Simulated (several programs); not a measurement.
**Many methods on one cell: LaP (Fm-3m)**

A 2-atom cell of LaP started from a crystallographic database, relaxed with r2SCAN in the unnamed code, was computed with several methods. It is cubic, Fm-3m (No. 225); a = 6.075 Å in the conventional setting, 28.02 Å³ an atom. La has 6 P at 3.04 Å; P has 6 La at 3.04 Å. (Simulation; spin polarisation is off.)

```xyz
2
Lattice="0.0000 3.0374 3.0374 3.0374 0.0000 3.0374 3.0374 3.0374 0.0000" Properties=species:S:1:pos:R:3 pbc="T T T"
La    0.0000    0.0000    0.0000
P     3.0374    3.0374    3.0374
```

Gaps and times are for a single point on this cell; volume and bulk modulus come from each method's own relaxation or energy curve at fixed shape. Times are rough, from shared hosts (Arm Neoverse N1; Arm Neoverse V1), and each method has its own mesh and cell size. PM7 (MOPAC), GFN1-xTB (tblite), GFN2-xTB (tblite) treat a cluster of cells at its zone centre, which samples few k points: where these miss a band edge, the gap comes out too large for that reason alone. Gaps from k meshes are read at a limited set of points (mesh, symmetry points, PBE's band edges), so each method's own least gap may be somewhat smaller. xTB and the PM methods were fitted mostly to molecules, and can miss a solid's gap by electronvolts. Times of the plane-wave ladder aren't listed, since it ran on unlike processors and cards. d marks a direct gap, i an indirect one (no mark: not told apart), a dash a value that wasn't computed or didn't pass its checks.

```
                              method              kind      gap (eV)  own volume (Å³/atom)  bulk modulus (GPa)  atoms computed  processor time
                              PBEsol         semilocal             –                 26.77                   –               2               –
light PBE (260 eV and a coarse mesh)  light plane-wave  overlap 0.12                     –                   –               2           1.2 s
                                 LDA         semilocal  overlap 0.20                 26.24                   –               2               –
                                 PBE         semilocal  overlap 0.11                 27.75                  73               2               –
                              r2SCAN         semilocal        0.11 i                 28.02                  76               2               –
                             PBE+SOC         semilocal  overlap 0.14                     –                   –               2               –
                   GFN1-xTB (tblite)     tight binding             0                     –                   –         cluster               –
                   GFN2-xTB (tblite)     tight binding             0                     –                   –         cluster               –
                         PM7 (MOPAC)    semi-empirical          4.86                     –                   –         cluster               –
                                PBE0            hybrid        0.73 i                     –                   –               2               –
                               HSE06            hybrid        0.16 i                 27.83                   –               2               –
                           HSE06+SOC            hybrid        0.11 i                     –                   –               2               –
```

Against HSE06 (0.16 eV) and with closed or daggered gaps left aside, the nearest gap at the points sampled is that of HSE06+SOC (-0.05 eV) and the farthest that of PM7 (MOPAC) (+4.70 eV). HSE06 is only a yardstick of convenience, and nearness to it can be luck.

Volumes against r2SCAN's: PBEsol -4.5 %, LDA -6.4 %, PBE -1.0 %, HSE06 -0.7 %.

Runs without a result: PBE/single zeta (GPAW) (single point).

With PBE the bands overlap or touch, or nearly. Semilocal functionals can close a real gap, so this doesn't show a metal; small gaps of other methods may in turn close between the points read or with spin-orbit coupling, and the solid may be a semimetal.

Only the rows marked +SOC include spin-orbit coupling.
